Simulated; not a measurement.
## Band structure of LaSi$_{3}$Ir

```xyz
5
Lattice="-2.1390 2.1390 4.9150 2.1390 -2.1390 4.9150 2.1390 2.1390 -4.9150" Properties=species:S:1:pos:R:3 pbc="T T T"
La    0.0000    0.0000    0.0000
Si    0.0000    2.1390    2.5705
Si    2.1390    0.0000    2.5705
Si    0.0000    0.0000    4.0421
Ir    0.0000    0.0000    6.4416
```

Atoms are numbered in the order listed.

The cell is COD entry 1534501, as deposited and not checked against the literature; nothing was relaxed.

Spin–orbit coupling is left out, though it moves levels of the heavy atoms by tenths of an eV or more.

All numbers below come from an electronic-structure code, DFT, PBE, all-electron LAPW, scalar-relativistic.

Settings: a Γ-centred 10×10×10 k mesh, Fermi–Dirac smearing of 0.03 eV, basis error target 0.5 meV/atom, no spin polarisation.

Points in fractions of the reciprocal vectors of this cell: Γ (0, 0, 0), X (0, 0, 0.5), P (0.25, 0.25, 0.25), N (0, 0.5, 0), M (0.5, 0.5, -0.5), S (0.297, 0.703, -0.297), S0 (-0.297, 0.297, 0.297). The path joins them by straight lines in the order Γ–X–P–N–Γ–M–S–S0–Γ; legs that retrace an earlier one aren't tabulated. Energies are in eV from the Fermi level.

(1) Is there a gap?

(2) List the levels between -8 and 2.5 eV at the symmetry points.

## Answers

(1) none: bands cross the Fermi level, a metal.

(2) 
Γ: -6.81, -6.76, -5.25 (×2), -4.18, -3.32, -3.19, -2.73, -1.68 (×2), 0.09 (×2), 1.19, 1.86, 2.15, 2.24 (×2)
X: -6.11, -4.96, -3.62, -3.23, -3.17, -2.88, -2.80, -2.13, -1.87, 1.87, 2.00, 2.25, 2.40, 2.40, 2.43, 2.45
P: -6.51, -4.58, -3.62, -2.97 (×2), -2.93, -2.55 (×2), -2.02, 1.36, 2.14 (×2), 2.40 (×2), 2.41
N: -6.27, -5.00, -4.50, -4.31, -4.13, -3.21, -2.79, -2.17, -1.41, -0.59, 0.01, 1.58, 2.02, 2.27, 2.37, 2.37
M: -7.08, -4.84 (×2), -4.74, -3.11, -2.50 (×2), -2.24, -0.41, 0.64 (×2), 1.45, 1.49, 1.97, 2.35 (×2), 2.38
S: -6.64, -5.00, -4.41, -4.24, -4.22, -3.48, -2.60, -2.26, -1.46, -0.23, 0.66, 1.77, 2.06, 2.21, 2.28, 2.37, 2.46
S0: -6.64, -5.00, -4.41, -4.24, -4.22, -3.48, -2.60, -2.26, -1.46, -0.23, 0.66, 1.77, 2.06, 2.21, 2.28, 2.37, 2.46

The run behind this (5 atoms in its input) took 5.1 min of wall time on 2 threads of Intel Xeon Platinum 8488C (Sapphire Rapids). Command: `dft run input.yaml --threads 2 --pin off --max-ram 6144MiB --backend cpu --events-out ev --progress --plain --runs-dir out`. The host was shared with other jobs. The program was a development build.
